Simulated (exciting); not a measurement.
# Ti3In (Pm-3m) in exciting: single point with BLYP+TS

Aim: the single point of Ti3In with BLYP+TS.

Program: exciting sodium. These are calculated values, not measurements. Logs are shortened: lines on timing, memory, paths and dates and some standing lists are left out, and cuts for length are marked.

### 1 The structure

It takes space group Pm-3m (No. 221, cubic). Conventional cell: a = 4.156 Å, b = 4.156 Å, c = 4.156 Å, α = 90.00°, β = 90.00°, γ = 90.00°. In (site symmetry m-3m) is surrounded by 12 Ti at 2.94 Å. Ti (site symmetry 4/mmm) is surrounded by 4 In at 2.94 Å and 8 Ti at 2.94 Å.

The cell comes from a database or a generator and needn't be the stable form of this composition.

### 2 Single point, BLYP+TS

The input, input.xml:

```xml
<input>
  <title>Ti3In</title>
  <structure speciespath="./" tshift="false">
    <crystal scale="7.8541331291">
      <basevect>0.999999999996 0.000000000000 0.000000000000</basevect>
      <basevect>0.000000000000 0.999999999996 0.000000000000</basevect>
      <basevect>0.000000000000 0.000000000000 0.999999999996</basevect>
    </crystal>
    <species speciesfile="In.xml" rmt="2.3">
      <atom coord="0.000000000000 0.000000000000 0.000000000000"/>
    </species>
    <species speciesfile="Ti.xml" rmt="2">
      <atom coord="0.500000000000 0.500000000000 0.000000000000"/>
      <atom coord="0.500000000000 0.000000000000 0.500000000000"/>
      <atom coord="0.000000000000 0.500000000000 0.500000000000"/>
    </species>
  </structure>
  <groundstate do="fromscratch" ngridk="7 7 7" rgkmax="9" gmaxvr="14" lmaxapw="10" lmaxmat="10" lmaxvr="8" stype="Gaussian" swidth="0.00183747" nempty="26" ValenceRelativity="iora*" epsengy="1e-05" epspot="1e-05" maxscl="60" tforce="true" outputlevel="low" vdWcorrection="TSvdW">
    <libxc exchange="XC_GGA_X_B88" correlation="XC_GGA_C_LYP"/>
  </groundstate>
  <properties>
    <TSvdW/>
  </properties>
</input>
```

Potentials or basis: all-electron LAPW+lo, shipped species files, valence relativity iora*.

The run is started by

```sh
OMP_NUM_THREADS=1 exciting_smp
```

INFO.OUT:

```text
================================================================================
EXCITING SODIUM started
[... 10 lines left out ...]

 Lattice vectors (cartesian) :
      7.8541331291      0.0000000000      0.0000000000
      0.0000000000      7.8541331291      0.0000000000
      0.0000000000      0.0000000000      7.8541331291

 Reciprocal lattice vectors (cartesian) :
      0.7999845691      0.0000000000      0.0000000000
      0.0000000000      0.7999845691      0.0000000000
      0.0000000000      0.0000000000      0.7999845691

 Unit cell volume                           :     484.5011086076
 Brillouin zone volume                      :       0.5119703733

 Species :    1 (In)
     parameters loaded from                 :    In.xml
     name                                   :    indium

     atomic positions (lattice) :
       1 :   0.00000000  0.00000000  0.00000000

 Species :    2 (Ti)
     parameters loaded from                 :    Ti.xml
     name                                   :    titanium

     atomic positions (lattice) :
       1 :   0.50000000  0.50000000  0.00000000
       2 :   0.50000000  0.00000000  0.50000000
       3 :   0.00000000  0.50000000  0.50000000

 Total number of atoms per unit cell        :       4

 Spin treatment                             :    spin-unpolarised

 Number of Bravais lattice symmetries       :      48
 Number of crystal symmetries               :      48

 k-point grid                               :       7    7    7
[... 41 lines left out ...]
 Electron charge: Core leakage              :         0.00073972
[... 29 lines left out ...]
++++++++++++++++++++++++++++++++++++++++++++++++++++++++++++++++++++++++++++++++
+ SCF iteration number :    4                                                  +
++++++++++++++++++++++++++++++++++++++++++++++++++++++++++++++++++++++++++++++++
 Total energy                               : ******************
 _______________________________________________________________
 Fermi energy                               :         0.34946792
 DOS at Fermi energy (states/Ha/cell)       :       147.80064803
 Electron charge: Core leakage              :         0.00071337

 RMS change in effective potential (target) :   11733.4      ( 0.100000E-04)
 Absolute change in total energy   (target) :  0.200033E+09  ( 0.100000E-04)
 Charge distance                   (target) :  0.210711E-01  ( 0.100000E-04)
 Abs. change in max-nonIBS-force   (target) :   0.00000      ( 0.500000E-04)
[... 80 lines left out ...]
 RMS change in effective potential (target) :  0.642545E-01  ( 0.100000E-04)
 Absolute change in total energy   (target) :  0.157876E-01  ( 0.100000E-04)
 Charge distance                   (target) :  0.165575E-03  ( 0.100000E-04)
 Abs. change in max-nonIBS-force   (target) :   0.00000      ( 0.500000E-04)

++++++++++++++++++++++++++++++++++++++++++++++++++++++++++++++++++++++++++++++++
[... 11 further cycles ...]
+ SCF iteration number :   22                                                  +
++++++++++++++++++++++++++++++++++++++++++++++++++++++++++++++++++++++++++++++++
 Total energy                               :     -8446.00517124
 _______________________________________________________________
 Fermi energy                               :         0.36132018
 DOS at Fermi energy (states/Ha/cell)       :       150.13904613
 Electron charge: Core leakage              :         0.00070686
[... 127 lines left out ...]
 RMS change in effective potential (target) :  0.852904E-08  ( 0.100000E-04)
 Absolute change in total energy   (target) :  0.337717E-05  ( 0.100000E-04)
 Charge distance                   (target) :  0.964400E-08  ( 0.100000E-04)
 Abs. change in max-nonIBS-force   (target) :   0.00000      ( 0.500000E-04)

++++++++++++++++++++++++++++++++++++++++++++++++++++++++++++++++++++++++++++++++
| Convergency criteria checked for the last 2 iterations                       +
| Convergence targets achieved. Performing final SCF iteration                 +
++++++++++++++++++++++++++++++++++++++++++++++++++++++++++++++++++++++++++++++++
 Total energy                               :     -8446.12535888
 _______________________________________________________________
 Fermi energy                               :         0.36133289
 TS-vdW dispersion correction               :        -0.12413660
 DOS at Fermi energy (states/Ha/cell)       :       150.05235816
 Electron charge: Core leakage              :         0.00070689

++++++++++++++++++++++++++++++++++++++++++++++++++++++++++++++++++++++++++++++++
+ Self-consistent loop stopped                                                 +
++++++++++++++++++++++++++++++++++++++++++++++++++++++++++++++++++++++++++++++++
 STATE.OUT is written

--------------------------------------------------------------------------------
- Writing atomic positions and forces                                          -
--------------------------------------------------------------------------------

 Atomic positions (lattice) :
 atom     1  In  :     0.00000000    0.00000000    0.00000000
 atom     2  Ti  :     0.50000000    0.50000000    0.00000000
 atom     3  Ti  :     0.50000000    0.00000000    0.50000000
 atom     4  Ti  :     0.00000000    0.50000000    0.50000000

 Total atomic forces including IBS (cartesian) :
 atom     1  In  :     0.00000000    0.00000000    0.00000000
 atom     2  Ti  :    -0.00000000   -0.00000000   -0.00000000
 atom     3  Ti  :    -0.00000000    0.00000000   -0.00000000
 atom     4  Ti  :     0.00000000   -0.00000000    0.00000000

 Atomic force components including IBS (cartesian) :
 atom     1  In  :     0.00000000    0.00000000    0.00000000   HF force
                 :    -0.00000000    0.00000000    0.00000000   core correction
                 :    -0.00000000    0.00000000    0.00000000   IBS correction
                 :     0.00000000   -0.00000000    0.00000000   TS-vdW force
 atom     2  Ti  :    -0.00000000    0.00000000    0.00000000   HF force
                 :    -0.00000000   -0.00000000    0.00000000   core correction
                 :     0.00000000    0.00000000    0.00000000   IBS correction
                 :     0.00000000   -0.00000000   -0.00000000   TS-vdW force
 atom     3  Ti  :    -0.00000000    0.00000000   -0.00000000   HF force
                 :     0.00000000   -0.00000000    0.00000000   core correction
                 :     0.00000000   -0.00000000    0.00000000   IBS correction
                 :     0.00000000   -0.00000000   -0.00000000   TS-vdW force
 atom     4  Ti  :     0.00000000   -0.00000000    0.00000000   HF force
                 :     0.00000000   -0.00000000    0.00000000   core correction
                 :    -0.00000000    0.00000000    0.00000000   IBS correction
                 :     0.00000000   -0.00000000   -0.00000000   TS-vdW force

********************************************************************************
[... 7 lines left out ...]
| EXCITING SODIUM stopped                                                      =
================================================================================
```

Wall time 12 min (1 thread of AMD EPYC 7R43 (Zen 3), shared host); peak memory 0.21 GiB.

What came out:

```
Free energy                : -229830.7863 eV
Band gap on the k mesh     : none (metal or under the smearing width)
Dispersion energy per atom : -0.844 eV
```

Levels at points of the mesh, in eV from the Fermi level:
```
           k point  band 24  band 25  band 26  band 27  band 28  band 29  band 30  band 31
(0.00, 0.00, 0.00)    -1.24    -0.95    -0.95    -0.95     0.88     0.88     0.88     1.67
```

Caveat: the log's total energy holds no entropy term; the free energy is that total less TS from the occupations.
